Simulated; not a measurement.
# EuGa₄ (BaAl4-type structure)

**What was measured.** A cell as deposited of tetragonal EuGa4 (space group I4/mmm), temperature not stated, from the Crystallography Open Database (1965), has a, c = 4.420, 10.720 Å and 20.94 Å³/atom.

Level of theory: DFT, PBE+U (U_eff = 6 eV on Eu 4f), scalar-relativistic, collinear spin; plane waves to 420 eV with PAW datasets, 8×8×8 k-mesh, Gaussian smearing of 0.05 eV. The datasets are the program's generated set soft_2.

```
Eu Ga
1.0
    -2.22041    2.22041    5.38917
     2.22041   -2.22041    5.38917
     2.22041    2.22041   -5.38917
Eu Ga
1 4
Direct
  0.00000 0.00000 0.00000
  0.75000 0.25000 0.50000
  0.25000 0.75000 0.50000
  0.38322 0.38322 0.00000
  0.61678 0.61678 0.00000
```

The start was a prototype's sites filled with these elements; the Crystallography Open Database holds the compound in this structure.

Magnetic state: ferromagnetic, site spin moments Eu 6.95 μB.

The geometry was relaxed with PBE+U and stays fixed; the gap of the first row includes a band path, the others are on their meshes. A negative pressure means that the level wants a smaller cell.

```csv
level,k-mesh,gap (eV),P (GPa),largest spin moment (μB),f electrons (Löwdin)
PBE+U (U_eff = 6 eV on Eu 4f),8×8×8,metal,0.0,6.95,6.99
PBE+U (U_eff = 3 eV on Eu 4f),8×8×8,metal,-0.4,6.92,6.96
PBE+U (U_eff = 5 eV on Eu 4f),8×8×8,metal,-0.1,6.95,6.98
```

**Question.** Give the gap, the largest spin moment and the pressure for PBE+U (U_eff = 2 eV on Eu 4f) (8×8×8).

**Answer.** Gap zero (metallic), pressure -0.6 GPa, largest spin moment 6.89 μB.

**Question.** What do the gap, the largest spin moment and the pressure become under PBE+U (U_eff = 6 eV on Eu 4f) with spin–orbit coupling, moments started along [001] (8×8×8)?

**Answer.** Gap zero (metallic), pressure -0.1 GPa, largest spin moment 6.50 μB.

**Why the levels differ.**

To first order a pressure P at this geometry moves the equilibrium volume by ΔV/V ≈ P/B0, with B0 = 50 GPa from PBE+U's equation of state: PBE+U (U_eff = 3 eV on Eu 4f) −0.39/50.4 = −0.8 %, about 21.1 Å³/atom; PBE+U (U_eff = 2 eV on Eu 4f) −0.59/50.4 = −1.2 %, about 21.0 Å³/atom (from 21.26). These are estimates, not relaxations.

The database's cell has 20.94 Å³/atom; among these estimates PBE+U (U_eff = 2 eV on Eu 4f) comes closest, with PBE+U (U_eff = 3 eV on Eu 4f) about as close.

From U = 2 to 6 eV on Eu the pressure goes from -0.6 to 0.0 GPa, the crystal stays metallic, and the largest spin moment goes from 6.89 to 6.95 μB. A larger U localises the open shell and takes it out of the bonding, so the cell wants to grow.

**Against experiment.** PBE+U gives 4.441, 10.778 Å and 21.26 Å³/atom, +1.5 % in volume (+0.5 % in length) from the database's cell. PBE tends to overestimate volumes, and a Hubbard U, which takes the open shell out of the bonding, usually adds to that.

Site moments are integrated over atomic spheres, and over Gaussian weights of 0.5 Å with spin–orbit coupling, which catches less, so rows with and without it don't compare exactly; the coupling itself also lowers spin moments.

The run wasn't fully tested for a lower electronic state. Only parallel moments were tried, so the real magnetic order may be another.

Pressures are a third of the stress tensor's trace.

Run times: 12 of the runs behind this (inputs of 5 atoms) needed 11 to 81 s of wall time each (median 40 s), on 4 threads of Arm Neoverse V2. For example: PBE+U single point (3 runs), 11 to 18 s each; PBE+U fixed-volume relaxation (7 runs), 36 to 74 s each; PBE+U single point with spin-orbit coupling, 81 s. Launch command: `dft run input.yaml --threads 4 --pin off --max-ram 7168MiB --backend cpu --events-out ev --progress --plain --runs-dir out`. Each time covers all that its run computed. The hosts were shared, so the times are rough. The program was a development build.
